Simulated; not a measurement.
MoRh (P-6m2); total moment held at 0.4 μB.

```
Mo Rh
1.0
     2.79543    0.00000    0.00000
    -1.39772    2.42092    0.00000
     0.00000    0.00000    4.43737
Mo Rh
1 1
Direct
  0.00000 0.00000 0.50000
  0.33333 0.66667 0.00000
```

Geometry: a structure from the Materials Project; nothing is relaxed.

Functional, mesh and filling: PBE, 16×16×9 k mesh, Fermi–Dirac smearing of 0.05 eV. LAPW is all-electron LAPW. Site moments are integrated in spheres about the atoms. Start moments (μB): Mo1 0.2, Rh2 0.2.

Iteration by iteration:

```tsv
iteration	Harris–Foulkes energy less the last (meV)	density residual (eV)	M (μB)	∫|m| (μB)
1	-1105.558	4.1e-01	0.4000	0.4001
2	-284.455	9.2e-01	0.4000	0.4001
3	-118.845	3.6e-01	0.4000	0.4001
4	-4.968	4.2e-02	0.4000	0.4001
5	0.921	4.5e-03	0.4000	0.4002
6	-0.791	6.6e-03	0.4000	0.4002
7	-0.036	4.0e-04	0.4000	0.4002
8	-0.008	8.3e-05	0.4000	0.4002
9	0.000	5.8e-07	0.4000	0.4002
10	0.000	4.0e-08	0.4000	0.4002
11	0.000	3.0e-08	0.4000	0.4002
12	0.000	4.8e-10	0.4000	0.4002
13	0.000	9.6e-11	0.4000	0.4002
```

Site moments (μB): Mo1 0.19, Rh2 0.18. Cell moment 0.40 μB.

The runs typed with the search for lower states off end where their start leads. These are results for the start and cell typed. The real compound can order otherwise, in a larger cell, or not at all, since semilocal functionals at zero temperature often overstate magnetism.

Cost: the run behind this (2 atoms in its input) took 2.5 min (wall time) on one thread of Arm Neoverse V2, with a peak memory of 0.82 GiB. Launch command: `dft run input.yaml --threads 1 --pin off --max-ram 3072MiB --backend cpu --events-out ev --progress --plain --runs-dir out`. The host was shared with other jobs. The program was a development build.
